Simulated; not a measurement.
# Al2Pt: the effect of functional

Al2Pt:

```
CELL_PARAMETERS angstrom
0.00000 2.99389 2.99389
2.99389 0.00000 2.99389
2.99389 2.99389 0.00000
ATOMIC_POSITIONS crystal
Pt 0.00000 0.00000 0.00000
Al 0.75000 0.75000 0.75000
Al 0.25000 0.25000 0.25000
```

The cell isn't the ideal one: volume scaled by 1.04.

Alike in all runs:

| Quantity | Value |
| --- | --- |
| Program | unnamed code |
| Task | single point |
| Potentials or basis | all-electron LAPW, scalar-relativistic |
| Basis error allowed | 0.002 eV/atom |
| k mesh | 8 × 8 × 8 |
| Occupations | fermi-dirac, width 0.05 eV |
| Spin | no spin polarisation |

| functional | cutoff | pressure (GPa) |
| --- | --- | --- |
| LDA | 229 eV (chosen from the basis error) | ? |
| PBEsol | 228 eV (chosen from the basis error) | -5.7 |
| r2SCAN | 228 eV (chosen from the basis error) | -5.3 |

Question: What does the run with functional LDA give?

Answer: Pressure -8.5 GPa.

Runs at the PBE level aren't shown here.

Wall time of the runs with 3 atoms in the input: LDA single point, 7 s; PBEsol single point, 7.2 s; r2SCAN single point, 9.1 s. They ran on 2 threads of Arm Neoverse V1. This isn't a like-for-like benchmark. The hosts were shared, and the program was a development build.
